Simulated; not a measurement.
The system is YSb.

```
Sb Y
1.0
     0.00000    3.09500    3.09500
     3.09500    0.00000    3.09500
     3.09500    3.09500    0.00000
Sb Y
1 1
Direct
  0.00000 0.00000 0.00000
  0.50000 0.50000 0.50000
```

```yaml
Program: an electronic-structure code
Task: relaxation of cell and atoms
Functional: PBE
Potentials_or_basis: all-electron LAPW, scalar-relativistic
Basis_error_allowed: 0.001 eV/atom
k_mesh: 8 × 8 × 8
Occupations: fermi-dirac, width 0.05 eV
Spin: no spin polarisation
Hubbard_terms: Y d U = 5 eV
```

At the start: volume 29.65 Å³/atom.

Question: How do energy, volume and symmetry change on relaxing?

Answer: Over 5 steps the energy falls by 81.5 meV/atom and the volume is 33.53 Å³/atom (+13.1 %); space group Fm-3m (No. 225, to 0.05 Å).

The path:
```
step  energy change (eV)  largest force (eV/Å)  volume (Å³)
   1              0.0000                0.0000        59.29
   2             -0.1592                0.0000        68.40
   3             -0.1629                0.0000        67.29
   4             -0.1630                0.0000        67.06
   5             -0.1630                0.0000        67.06
```

Final structure:
```cif
data_structure
_symmetry_space_group_name_H-M 'P 1'
_symmetry_Int_Tables_number 1
_cell_length_a 4.5603
_cell_length_b 4.5603
_cell_length_c 4.5603
_cell_angle_alpha 60.000
_cell_angle_beta 60.000
_cell_angle_gamma 60.000
_cell_volume 67.06
loop_
_atom_site_label
_atom_site_type_symbol
_atom_site_fract_x
_atom_site_fract_y
_atom_site_fract_z
_atom_site_occupancy
Sb1 Sb 0.00000 0.00000 0.00000 1
Y1 Y 0.50000 0.50000 0.50000 1
```

Caveat: U is the effective U less J, on atomic orbitals that reach past the spheres; the U is typed as a test and isn't derived for this compound.

Run time: the PBE+U cell relaxation behind this (2 atoms in its input) took 34 s of wall time on one thread of Arm Neoverse V2, with a peak memory of 0.34 GiB. The command was `dft run input.yaml --threads 1 --pin off --max-ram 3072MiB --backend cpu --events-out ev --progress --plain --runs-dir out`. The host was shared, so the time is rough. The program was a development build.
